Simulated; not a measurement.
²⁷Al fingerprints of the forms of Al2O3

Method: Kohn–Sham DFT, PBE, plane waves and PAW, scalar-relativistic, 420 eV cutoff. Q(²⁷Al) = 146.6 mb, I = 5/2. The cells come from the Materials Project (computed, not necessarily observed phases), with the atoms as given. Spin–orbit coupling is left out.

Q: Rank the structures by their largest ²⁷Al |C_Q|, smallest first.
A.
Al2O3
Space group Pbcn (No. 60); a = 7.0899, b = 4.8469, c = 4.9854 Å.

```csv
site,Wyckoff,site symmetry,x,y,z
Al,8d,1,0.3904,0.2522,0.0305
O9,8d,1,0.6540,0.1070,0.1020
O17,4c,.2.,0.0000,0.0494,0.2500
```
B.
Al2O3
Space group P2_1/m (No. 11); a = 7.1144, b = 2.9137, c = 13.8423 Å, β = 102.88°.

```
site  Wyckoff  site symmetry       x       y       z
 Al1       2e              m  0.1739  0.7500  0.0278
 Al2       2e              m  0.5617  0.7500  0.1127
 Al3       2e              m  0.1976  0.2500  0.2127
 Al4       2e              m  0.8132  0.2500  0.2976
 Al5       2e              m  0.5333  0.7500  0.4123
 Al6       2e              m  0.1513  0.7500  0.3976
 O13       2e              m  0.3421  0.2500  0.0021
 O14       2e              m  0.6853  0.2500  0.1678
 O15       2e              m  0.0410  0.2500  0.0777
 O16       2e              m  0.3330  0.7500  0.1603
 O17       2e              m  0.6949  0.7500  0.3298
 O18       2e              m  0.0546  0.7500  0.2568
 O19       2e              m  0.3578  0.2500  0.3450
 O20       2e              m  0.0133  0.2500  0.4068
 O21       2e              m  0.6461  0.2500  0.4956
```

A: A (4.56 MHz), B (12.0 MHz).

Of two timed runs behind this (inputs of 20 to 30 atoms), the shorter took 19 s of wall time and the longer 38 s, on one thread of AMD EPYC 9R45 (Zen 5) or Arm Neoverse V2. Launch command: `dft run input.yaml --threads 1 --pin off --max-ram 2560MiB --backend cpu --events-out ev --progress --plain --runs-dir out`. The hosts were shared, and the program was a development build.
